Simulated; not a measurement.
# SrHfO3 (Pm-3m): equation of state

Aim: energy against volume of SrHfO3 in PBE, for its equilibrium volume and stiffness.

All numbers are computed with an electronic-structure code; they aren't measurements. Logs are shortened: lines on timing, memory, paths and dates and some standing lists are left out, and cuts for length are marked.

## 1. Starting point

It takes space group Pm-3m (No. 221, cubic). Conventional cell: a = 4.114 Å, b = 4.114 Å, c = 4.114 Å, α = 90.00°, β = 90.00°, γ = 90.00°. Hf (site symmetry m-3m) has 6 O at 2.06 Å as nearest neighbours. Sr (site symmetry m-3m) has 12 O at 2.91 Å as nearest neighbours. O (site symmetry 4/mmm) has 2 Hf at 2.06 Å as nearest neighbours.

## 2. Single point, PBE, 13.09 Å³/atom (volume scaled by 0.94)

The input, input.yaml:

```yaml
crystal:
  lattice:
    - [4.029821334, 0.0, 0.0]
    - [0.0, 4.029821334, 0.0]
    - [0.0, 0.0, 4.029821334]
  atoms:
    - { symbol: Hf, position: [0.0, 0.0, 0.0] }
    - { symbol: Sr, position: [0.5, 0.5, 0.5] }
    - { symbol: O, position: [0.0, 0.0, 0.5] }
    - { symbol: O, position: [0.0, 0.5, 0.0] }
    - { symbol: O, position: [0.5, 0.0, 0.0] }
hamiltonian:
  xc: pbe
  pseudopotentials: { kind: paw }
kpoints:
  mp_grid: { grid: [7, 7, 7] }
scf:
  occupations: { method: fermi_dirac, width: 0.05 }
output:
  forces: true
  stress: true
  eigenvalues: true
  write_density: true
  write_potential: true
  elf: true
  volumetric_format: npy
```

Potentials or basis: built-in PAW.

Command:

```console
$ dft run input.yaml --threads 2 --pin off --max-ram 5120MiB --backend cpu --events-out ev --progress --plain --runs-dir out
```

Standard output:

```text
Warning: RAYON_NUM_THREADS=2 ignored (pool sized by the plan → 2); use --threads N
Engine: dft, aarch64-unknown-linux-gnu
Pseudopotentials: kind: paw
Pseudopotential: Hf, paw, valence charge 26, recommended cutoff 420 eV (normal), Hf.paw
Pseudopotential: Sr, paw, valence charge 10, recommended cutoff 420 eV (normal), Sr.paw
Pseudopotential: O, paw, valence charge 6, recommended cutoff 420 eV (normal), O.paw
Functional definition: PBE
  parameter kappa = 0.804
  parameter beta = 0.06672455060314922
  exchange = pbe_x(kappa = kappa, mu = beta*pi^2/3)
  correlation = pbe_c(beta = beta)
Crystal: 5 atoms, lattice volume = 65.442 Å³
Basis set: ecut = 420 eV, 1309 PW (Γ), exchange–correlation on 54×54×54 points (8 copies of the dense FFT grid, shifted against one another)
Bands: 33, of which v1, the nominal top of the filled ones, is band 27 counted from 1 (26 counted from 0)
Symmetry: 48 space group operations
Space group: Pm-3m (ITA 221), of the structure as read, at distance tolerance 4.0e-5 Å
k-points: 20 of 343
Non-local potential: Hf, projectors of the file, l = 0: 3, l = 1: 2, l = 2: 2, l = 3: 3
Non-local potential: Sr, projectors of the file, l = 0: 3, l = 1: 2, l = 2: 2
Non-local potential: O, projectors of the file, l = 0: 2, l = 1: 2, l = 2: 1
PAW form: soft (Blöchl's): semilocal exchange-correlation on the pseudo side does not see the compensation charge
PAW one-centre angular grid: Hf, 590 points (default); XC on 64 Gauss nodes
PAW one-centre angular grid: Sr, 110 points (default); XC on 64 Gauss nodes
PAW one-centre angular grid: O, 110 points (default); XC on 64 Gauss nodes
Initial density: superposition of atomic densities (neutral atoms: chi_scale 0, normalization atom), corrected by the library's trained network
Initial wavefunctions: pseudopotential atomic-orbital guess
Functional: x = pbe(κ = 0.804, μ = 0.2195149727645171), c = pbe(β = 0.06672455060314922)
SCF iter   1: F=—  HF=-20976.644004 eV  |F-HF|=—  |Δ(HF+E_count)|=         —  Δρ=1.52e-3  dr2=1.37e-3  ethr=1.77e-3  ⟨swp⟩=7.2  Hψ=2909  notcnv=0
preconditioner: auto → Resta (q_TF=auto, 2.642 Å⁻¹)  ε∞=4.3  [insulator: Δε(μ)=3.965 eV  Ē_g=18.150 eV  σ=0.050 eV  W_gap=1.00  n_scr=18 (ndim 8)  ℏωp=33.1 eV  f_vac=0.012  D(μ)=0.00/eV (n_scr^D=0)  ε∞_Penn≈4.3]
SCF iter   2: F=—  HF=-20976.648466 eV  |F-HF|=—  |Δ(HF+E_count)|=   4.46e-3  Δρ=1.11e-3  dr2=6.73e-4  ethr=2.54e-6  ⟨swp⟩=3.1  Hψ=1622  notcnv=0  defer=2
SCF iter   3: F=—  HF=-20976.648390 eV  |F-HF|=—  |Δ(HF+E_count)|=   7.53e-5  Δρ=3.64e-4  dr2=3.26e-5  ethr=1.25e-6  ⟨swp⟩=2.0  Hψ=1064  notcnv=0  defer=2
SCF iter   4: F=—  HF=-20976.647261 eV  |F-HF|=—  |Δ(HF+E_count)|=   1.13e-3  Δρ=1.85e-4  dr2=8.78e-6  ethr=6.03e-8  ⟨swp⟩=2.0  Hψ=1155  notcnv=0  defer=2
SCF iter   5: F=—  HF=-20976.647275 eV  |F-HF|=—  |Δ(HF+E_count)|=   1.41e-5  Δρ=2.65e-5  dr2=3.32e-7  ethr=1.63e-8  ⟨swp⟩=2.0  Hψ=1154  notcnv=0  defer=2
SCF iter   6: F=—  HF=-20976.647275 eV  |F-HF|=—  |Δ(HF+E_count)|=   2.00e-7  Δρ=1.19e-5  dr2=6.69e-8  ethr=1.85e-10  ⟨swp⟩=13.8  Hψ=6111  notcnv=0
SCF iter   7: F=-20976.647275 eV  HF=-20976.647275 eV  |F-HF|=2.71e-8  |Δ(HF+E_count)|=   5.11e-8  Δρ=9.40e-6  dr2=5.40e-8  ethr=1.24e-10  ⟨swp⟩=9.5  Hψ=4626  notcnv=0
SCF 1 converged in 7 iterations: F = -20976.647275 eV  dr2 = 5.40e-8
SCF converged after 7 iterations
Free energy (F): -20976.647275 eV
Harris-Foulkes:  -20976.647275 eV  (|F-HF|=2.71e-8)
Internal energy: -20976.647275 eV  (E = F + TS)
E sigma→0 (E₀):  -20976.647275 eV
Fermi energy:    13.906008 eV
--- Per-component energies (eV) ---
  E_band       = -61.504324
  E_kinetic    = 1204.199616
  E_local      = -8077.294866  (includes V_loc(G=0)·N_el)
  E_nonlocal   = -895.042645
  E_hartree    = 3577.033567
  E_xc         = -699.718241
  E_vxc        = -717.269961  (∫ρ·V_xc dr)
  E_paw        = -10099.704251  (= ΣΔE_a)
  E_vpaw       = 1269.828937  (= ΣTr[D̂ρ^β])
  E_aug_tail   = 0.007377  (compensation charges beyond the density's cutoff)
  E_ewald      = -5986.127831
  E_smearing   = -0.000000  (= −TS)
  E_closure    = 0.000000  (closes the sum)
  Σ components = -20976.647275   (vs F -20976.647275, Δ=0.00e0)
--- Forces (eV/Å), atoms counted from 1 ---
  atom   1  Hf     0.00000000     0.00000000    -0.00000000
  atom   2  Sr     0.00000000    -0.00000000    -0.00000000
  atom   3  O      0.00000000     0.00000000     0.00000000
  atom   4  O      0.00000000    -0.00000000     0.00000000
  atom   5  O      0.00000000    -0.00000000     0.00000000
  max |Σ_I F_I| component: 4.74e-29 eV/Å
--- Stress (GPa, compression-positive) ---
       16.996787      -0.000000       0.000000
        0.000000      16.996787       0.000000
        0.000000       0.000000      16.996787
  P = ⅓ Tr σ = 16.9968 GPa (169.968 kbar)
--- Band table (eV; the first three rows and the last of 20) ---
  k-point 0: bands = ["-47.3043", "-21.1844", "-16.2636", "-16.2636", "-16.2636", "-5.2240", "-4.5231", "-4.5231", "-3.1595", "-3.1595", "-3.1595", "2.8712", "2.8712", "2.8712", "2.9289", "2.9289", "2.9289", "2.9440", "9.9432", "9.9432", "9.9432", "10.8735", "10.8735", "10.8735", "11.8493", "11.8493", "11.8493", "15.8463", "15.8463", "15.8463", "17.0460", "17.0460", "17.0715"]
  k-point 1: bands = ["-47.3042", "-21.1822", "-16.3040", "-16.2622", "-16.2622", "-5.2258", "-4.5175", "-4.4150", "-3.1550", "-3.1550", "-3.0499", "2.8723", "2.8723", "2.8874", "2.9281", "2.9316", "2.9316", "2.9438", "9.6656", "9.8941", "9.8941", "10.6555", "10.6555", "10.7190", "11.1550", "11.7852", "11.7852", "15.9433", "16.3777", "16.3777", "17.3267", "17.3727", "17.5424"]
  k-point 2: bands = ["-47.3037", "-21.1775", "-16.3924", "-16.2590", "-16.2590", "-5.3315", "-4.5047", "-4.0057", "-3.1448", "-3.1448", "-2.8384", "2.8743", "2.8743", "2.9264", "2.9372", "2.9384", "2.9384", "2.9432", "8.7788", "9.7877", "9.7877", "10.1430", "10.2207", "10.2207", "10.4085", "11.7013", "11.7013", "16.1943", "17.5808", "17.5808", "18.0134", "18.1063", "18.7190"]
  k-point 19: bands = ["-47.3015", "-21.1476", "-16.4529", "-16.4523", "-16.4523", "-3.8026", "-3.6374", "-3.6374", "-3.2615", "-3.2615", "-3.1209", "2.9415", "2.9568", "2.9568", "2.9570", "3.0287", "3.0310", "3.0310", "7.6001", "7.9803", "7.9803", "8.2238", "8.3219", "8.3219", "11.7802", "11.7802", "11.8549", "18.4326", "18.5484", "18.5484", "20.5126", "20.5126", "20.6472"]
```

Wall time 2.1 s (2 threads of Arm Neoverse V2, shared host); peak memory 0.36 GiB.

Results:

```
Free energy            : -20976.6473 eV
Pressure               : 17.0 GPa
Band gap on the k mesh : 3.99 eV, indirect (least direct gap 4.00 eV)
```

Caveat: odd divisions of the mesh miss points on the zone boundary, where band edges often lie, so the gap on the mesh can be too wide; the pressure holds a Pulay correction of +0.5 GPa for the finite cutoff; spin-orbit coupling is left out, which moves the levels of the heavy elements.

## 3. Single point, PBE, 13.37 Å³/atom (volume scaled by 0.96)

Changes to input.yaml since step 2:

```diff
@@ -2,5 +2,5 @@
   lattice:
-    - [4.029821334, 0.0, 0.0]
-    - [0.0, 4.029821334, 0.0]
-    - [0.0, 0.0, 4.029821334]
+    - [4.0582012926, 0.0, 0.0]
+    - [0.0, 4.0582012926, 0.0]
+    - [0.0, 0.0, 4.0582012926]
   atoms:
@@ -22,5 +22 @@
   eigenvalues: true
-  write_density: true
-  write_potential: true
-  elf: true
-  volumetric_format: npy
```

Potentials or basis: built-in PAW.

Command:

```console
$ dft run input.yaml --threads 2 --pin off --max-ram 5120MiB --backend cpu --events-out ev --progress --plain --runs-dir out
```

It took 1.5 s on 2 threads of Arm Neoverse V2, shared host; peak memory 0.36 GiB.

It converged, with:

```yaml
Free_energy: -20976.7748 eV
Pressure: 12.4 GPa
Band_gap_on_the_k_mesh: 3.96 eV, indirect (least direct gap 4.01 eV)
```

Caveat: odd divisions of the mesh miss points on the zone boundary, where band edges often lie, so the gap on the mesh can be too wide; the pressure holds a Pulay correction of +0.5 GPa for the finite cutoff; spin-orbit coupling is left out, which moves the levels of the heavy elements.

## 4. Single point, PBE, 13.65 Å³/atom (volume scaled by 0.98)

Changes to input.yaml since step 3:

```diff
@@ -2,5 +2,5 @@
   lattice:
-    - [4.0582012926, 0.0, 0.0]
-    - [0.0, 4.0582012926, 0.0]
-    - [0.0, 0.0, 4.0582012926]
+    - [4.0861897721, 0.0, 0.0]
+    - [0.0, 4.0861897721, 0.0]
+    - [0.0, 0.0, 4.0861897721]
   atoms:
```

Command:

```console
$ dft run input.yaml --threads 2 --pin off --max-ram 5120MiB --backend cpu --events-out ev --progress --plain --runs-dir out
```

Run time: 1.4 s. Hardware: 2 threads of Arm Neoverse V2, shared host; peak memory 0.36 GiB.

It converged, with:

```yaml
Free_energy: -20976.8637 eV
Pressure: 8.2 GPa
Band_gap_on_the_k_mesh: 3.92 eV, indirect (least direct gap 4.01 eV)
```

Caveat: odd divisions of the mesh miss points on the zone boundary, where band edges often lie, so the gap on the mesh can be too wide; the pressure holds a Pulay correction of +0.5 GPa for the finite cutoff; spin-orbit coupling is left out, which moves the levels of the heavy elements.

## 5. Single point, PBE, 13.92 Å³/atom

Changes to input.yaml since step 4:

```diff
@@ -2,5 +2,5 @@
   lattice:
-    - [4.0861897721, 0.0, 0.0]
-    - [0.0, 4.0861897721, 0.0]
-    - [0.0, 0.0, 4.0861897721]
+    - [4.1138, 0.0, 0.0]
+    - [0.0, 4.1138, 0.0]
+    - [0.0, 0.0, 4.1138]
   atoms:
```

Potentials or basis: built-in PAW.

Command:

```console
$ dft run input.yaml --threads 2 --pin off --max-ram 5120MiB --backend cpu --events-out ev --progress --plain --runs-dir out
```

Standard output:

```text
Warning: RAYON_NUM_THREADS=2 ignored (pool sized by the plan → 2); use --threads N
Engine: dft, aarch64-unknown-linux-gnu
Pseudopotentials: kind: paw
Pseudopotential: Hf, paw, valence charge 26, recommended cutoff 420 eV (normal), Hf.paw
Pseudopotential: Sr, paw, valence charge 10, recommended cutoff 420 eV (normal), Sr.paw
Pseudopotential: O, paw, valence charge 6, recommended cutoff 420 eV (normal), O.paw
Functional definition: PBE
  parameter kappa = 0.804
  parameter beta = 0.06672455060314922
  exchange = pbe_x(kappa = kappa, mu = beta*pi^2/3)
  correlation = pbe_c(beta = beta)
Crystal: 5 atoms, lattice volume = 69.619 Å³
Basis set: ecut = 420 eV, 1357 PW (Γ), exchange–correlation on 60×60×60 points (8 copies of the dense FFT grid, shifted against one another)
Bands: 33, of which v1, the nominal top of the filled ones, is band 27 counted from 1 (26 counted from 0)
Symmetry: 48 space group operations
Space group: Pm-3m (ITA 221), of the structure as read, at distance tolerance 4.1e-5 Å
k-points: 20 of 343
Non-local potential: Hf, projectors of the file, l = 0: 3, l = 1: 2, l = 2: 2, l = 3: 3
Non-local potential: Sr, projectors of the file, l = 0: 3, l = 1: 2, l = 2: 2
Non-local potential: O, projectors of the file, l = 0: 2, l = 1: 2, l = 2: 1
PAW form: soft (Blöchl's): semilocal exchange-correlation on the pseudo side does not see the compensation charge
PAW one-centre angular grid: Hf, 590 points (default); XC on 64 Gauss nodes
PAW one-centre angular grid: Sr, 110 points (default); XC on 64 Gauss nodes
PAW one-centre angular grid: O, 110 points (default); XC on 64 Gauss nodes
Initial density: superposition of atomic densities (neutral atoms: chi_scale 0, normalization atom), corrected by the library's trained network
Initial wavefunctions: pseudopotential atomic-orbital guess
Functional: x = pbe(κ = 0.804, μ = 0.2195149727645171), c = pbe(β = 0.06672455060314922)
SCF iter   1: F=—  HF=-20976.913563 eV  |F-HF|=—  |Δ(HF+E_count)|=         —  Δρ=1.31e-3  dr2=1.25e-3  ethr=1.77e-3  ⟨swp⟩=7.5  Hψ=2950  notcnv=0
preconditioner: auto → Resta (q_TF=auto, 2.615 Å⁻¹)  ε∞=4.4  [insulator: Δε(μ)=3.853 eV  Ē_g=17.097 eV  σ=0.050 eV  W_gap=1.00  n_scr=18 (ndim 8)  ℏωp=31.5 eV  f_vac=0.016  D(μ)=0.00/eV (n_scr^D=0)  ε∞_Penn≈4.4]
SCF iter   2: F=—  HF=-20976.918819 eV  |F-HF|=—  |Δ(HF+E_count)|=   5.26e-3  Δρ=1.13e-3  dr2=8.27e-4  ethr=2.31e-6  ⟨swp⟩=3.1  Hψ=1564  notcnv=0  defer=5
SCF iter   3: F=—  HF=-20976.918726 eV  |F-HF|=—  |Δ(HF+E_count)|=   9.36e-5  Δρ=3.20e-4  dr2=4.02e-5  ethr=1.53e-6  ⟨swp⟩=2.0  Hψ=1016  notcnv=0  defer=5
SCF iter   4: F=—  HF=-20976.918733 eV  |F-HF|=—  |Δ(HF+E_count)|=   7.68e-6  Δρ=1.57e-4  dr2=1.15e-5  ethr=7.45e-8  ⟨swp⟩=2.7  Hψ=1158  notcnv=0  defer=5
SCF iter   5: F=—  HF=-20976.918747 eV  |F-HF|=—  |Δ(HF+E_count)|=   1.38e-5  Δρ=4.47e-5  dr2=9.87e-7  ethr=2.12e-8  ⟨swp⟩=2.0  Hψ=1136  notcnv=0  defer=5
SCF iter   6: F=—  HF=-20976.918746 eV  |F-HF|=—  |Δ(HF+E_count)|=   5.94e-7  Δρ=1.90e-5  dr2=2.45e-7  ethr=1.83e-9  ⟨swp⟩=2.0  Hψ=1162  notcnv=0  defer=5
SCF iter   7: F=-20976.918747 eV  HF=-20976.918747 eV  |F-HF|=1.23e-9  |Δ(HF+E_count)|=   1.18e-7  Δρ=5.76e-6  dr2=1.43e-8  ethr=1.85e-10  ⟨swp⟩=9.2  Hψ=2961  notcnv=0
SCF 1 converged in 7 iterations: F = -20976.918747 eV  dr2 = 1.43e-8
SCF converged after 7 iterations
Free energy (F): -20976.918747 eV
Harris-Foulkes:  -20976.918747 eV  (|F-HF|=1.23e-9)
Internal energy: -20976.918747 eV  (E = F + TS)
E sigma→0 (E₀):  -20976.918747 eV
Fermi energy:    12.929890 eV
--- Per-component energies (eV) ---
  E_band       = -119.530579
  E_kinetic    = 1195.643072
  E_local      = -8256.256631  (includes V_loc(G=0)·N_el)
  E_nonlocal   = -896.393581
  E_hartree    = 3639.051385
  E_xc         = -697.340757
  E_vxc        = -714.086485  (∫ρ·V_xc dr)
  E_paw        = -10097.702036  (= ΣΔE_a)
  E_vpaw       = 1273.449795  (= ΣTr[D̂ρ^β])
  E_aug_tail   = 0.007470  (compensation charges beyond the density's cutoff)
  E_ewald      = -5863.927668
  E_smearing   = -0.000000  (= −TS)
  E_closure    = 0.000000  (closes the sum)
  Σ components = -20976.918747   (vs F -20976.918747, Δ=0.00e0)
--- Forces (eV/Å), atoms counted from 1 ---
  atom   1  Hf    -0.00000000     0.00000000     0.00000000
  atom   2  Sr     0.00000000    -0.00000000     0.00000000
  atom   3  O      0.00000000     0.00000000     0.00000000
  atom   4  O      0.00000000     0.00000000     0.00000000
  atom   5  O      0.00000000    -0.00000000     0.00000000
  max |Σ_I F_I| component: 1.25e-29 eV/Å
--- Stress (GPa, compression-positive) ---
        4.469943       0.000000       0.000000
       -0.000000       4.469943       0.000000
        0.000000       0.000000       4.469943
  P = ⅓ Tr σ = 4.4699 GPa (44.699 kbar)
--- Band table (eV; the first three rows and the last of 20) ---
  k-point 0: bands = ["-48.6183", "-22.3182", "-17.4737", "-17.4737", "-17.4737", "-5.9498", "-5.2738", "-5.2738", "-4.2764", "-4.2764", "-4.2764", "1.5317", "1.5317", "1.5317", "1.5742", "1.5742", "1.5742", "1.5793", "9.0011", "9.0011", "9.0011", "10.0315", "10.0315", "10.0315", "10.8056", "10.8056", "10.8056", "14.8180", "14.8180", "14.8180", "15.6791", "16.0525", "16.0525"]
  k-point 1: bands = ["-48.6182", "-22.3166", "-17.5035", "-17.4727", "-17.4727", "-5.9538", "-5.2692", "-5.1977", "-4.2727", "-4.2727", "-4.1711", "1.5325", "1.5325", "1.5466", "1.5737", "1.5762", "1.5762", "1.5791", "8.7284", "8.9700", "8.9700", "9.8305", "9.8305", "9.8934", "10.1789", "10.7398", "10.7398", "14.9055", "15.3025", "15.3025", "16.1100", "16.3365", "16.3503"]
  k-point 2: bands = ["-48.6179", "-22.3130", "-17.5691", "-17.4704", "-17.4704", "-6.0478", "-5.2587", "-4.8782", "-4.2646", "-4.2646", "-3.9755", "1.5340", "1.5340", "1.5726", "1.5787", "1.5810", "1.5810", "1.5900", "7.8922", "8.9111", "8.9111", "9.2776", "9.4122", "9.4122", "9.6133", "10.6535", "10.6535", "15.1299", "16.3988", "16.3988", "16.8544", "17.0210", "17.3403"]
  k-point 19: bands = ["-48.6164", "-22.2915", "-17.6139", "-17.6136", "-17.6136", "-4.7632", "-4.6098", "-4.6098", "-4.3205", "-4.3205", "-4.1936", "1.5773", "1.5939", "1.5939", "1.5941", "1.6602", "1.6620", "1.6620", "6.7274", "7.2426", "7.2426", "7.5010", "7.5888", "7.5888", "10.8702", "10.8702", "10.9398", "17.2589", "17.3797", "17.3797", "19.0877", "19.0877", "19.1770"]
```

It took 1.4 s on 2 threads of Arm Neoverse V2, shared host; peak memory 0.36 GiB.

Results:

```yaml
Free_energy: -20976.9187 eV
Pressure: 4.5 GPa
Band_gap_on_the_k_mesh: 3.88 eV, indirect (least direct gap 4.01 eV)
```

Caveat: odd divisions of the mesh miss points on the zone boundary, where band edges often lie, so the gap on the mesh can be too wide; the pressure holds a Pulay correction of +0.5 GPa for the finite cutoff; spin-orbit coupling is left out, which moves the levels of the heavy elements.

## 6. Single point, PBE, 14.20 Å³/atom (volume scaled by 1.02)

Changes to input.yaml since step 5:

```diff
@@ -2,5 +2,5 @@
   lattice:
-    - [4.1138, 0.0, 0.0]
-    - [0.0, 4.1138, 0.0]
-    - [0.0, 0.0, 4.1138]
+    - [4.1410445026, 0.0, 0.0]
+    - [0.0, 4.1410445026, 0.0]
+    - [0.0, 0.0, 4.1410445026]
   atoms:
@@ -22 +22,5 @@
   eigenvalues: true
+  write_density: true
+  write_potential: true
+  elf: true
+  volumetric_format: npy
```

Potentials or basis: built-in PAW.

Command:

```console
$ dft run input.yaml --threads 2 --pin off --max-ram 5120MiB --backend cpu --events-out ev --progress --plain --runs-dir out
```

It took 1.8 s on 2 threads of Arm Neoverse V2, shared host; peak memory 0.37 GiB.

Results (log left out):

```
Free energy            : -20976.9428 eV
Pressure               : 1.1 GPa
Band gap on the k mesh : 3.84 eV, indirect (least direct gap 4.01 eV)
```

Caveat: odd divisions of the mesh miss points on the zone boundary, where band edges often lie, so the gap on the mesh can be too wide; the pressure holds a Pulay correction of +0.5 GPa for the finite cutoff; spin-orbit coupling is left out, which moves the levels of the heavy elements.

## 7. Single point, PBE, 14.48 Å³/atom (volume scaled by 1.04)

Changes to input.yaml since step 6:

```diff
@@ -2,5 +2,5 @@
   lattice:
-    - [4.1410445026, 0.0, 0.0]
-    - [0.0, 4.1410445026, 0.0]
-    - [0.0, 0.0, 4.1410445026]
+    - [4.1679351554, 0.0, 0.0]
+    - [0.0, 4.1679351554, 0.0]
+    - [0.0, 0.0, 4.1679351554]
   atoms:
@@ -22,5 +22 @@
   eigenvalues: true
-  write_density: true
-  write_potential: true
-  elf: true
-  volumetric_format: npy
```

Command:

```console
$ dft run input.yaml --threads 2 --pin off --max-ram 5120MiB --backend cpu --events-out ev --progress --plain --runs-dir out
```

It took 1.4 s on 2 threads of Arm Neoverse V2, shared host; peak memory 0.36 GiB.

Results (log left out):

```
Free energy            : -20976.9385 eV
Pressure               : -2.0 GPa
Band gap on the k mesh : 3.80 eV, indirect (least direct gap 4.00 eV)
```

Caveat: odd divisions of the mesh miss points on the zone boundary, where band edges often lie, so the gap on the mesh can be too wide; the pressure holds a Pulay correction of +0.5 GPa for the finite cutoff; spin-orbit coupling is left out, which moves the levels of the heavy elements.

## 8. Single point, PBE, 14.76 Å³/atom (volume scaled by 1.06)

Changes to input.yaml since step 7:

```diff
@@ -2,5 +2,5 @@
   lattice:
-    - [4.1679351554, 0.0, 0.0]
-    - [0.0, 4.1679351554, 0.0]
-    - [0.0, 0.0, 4.1679351554]
+    - [4.1944832289, 0.0, 0.0]
+    - [0.0, 4.1944832289, 0.0]
+    - [0.0, 0.0, 4.1944832289]
   atoms:
@@ -22 +22,5 @@
   eigenvalues: true
+  write_density: true
+  write_potential: true
+  elf: true
+  volumetric_format: npy
```

Command:

```console
$ dft run input.yaml --threads 2 --pin off --max-ram 5120MiB --backend cpu --events-out ev --progress --plain --runs-dir out
```

Wall time 1.9 s (2 threads of Arm Neoverse V2, shared host); peak memory 0.37 GiB.

The run converged. Its results:

```
Free energy            : -20976.9095 eV
Pressure               : -4.7 GPa
Band gap on the k mesh : 3.76 eV, indirect (least direct gap 3.98 eV)
```

Caveat: odd divisions of the mesh miss points on the zone boundary, where band edges often lie, so the gap on the mesh can be too wide; the pressure holds a Pulay correction of +0.5 GPa for the finite cutoff; spin-orbit coupling is left out, which moves the levels of the heavy elements.

## 9. Equation of state, PBE

Potentials or basis: built-in PAW.

No new run: the results of the series are fitted here.

Results:

```
Equilibrium volume                      : 14.30 Å³/atom
Bulk modulus                            : 159 GPa
Pressure derivative of the bulk modulus : 4.3
```

Energy against volume, from the lowest point:
```csv
volume (Å³/atom),energy (meV/atom)
13.088,59.10
13.367,33.59
13.645,15.82
13.924,4.81
14.202,0.00
14.481,0.86
14.759,6.67
```
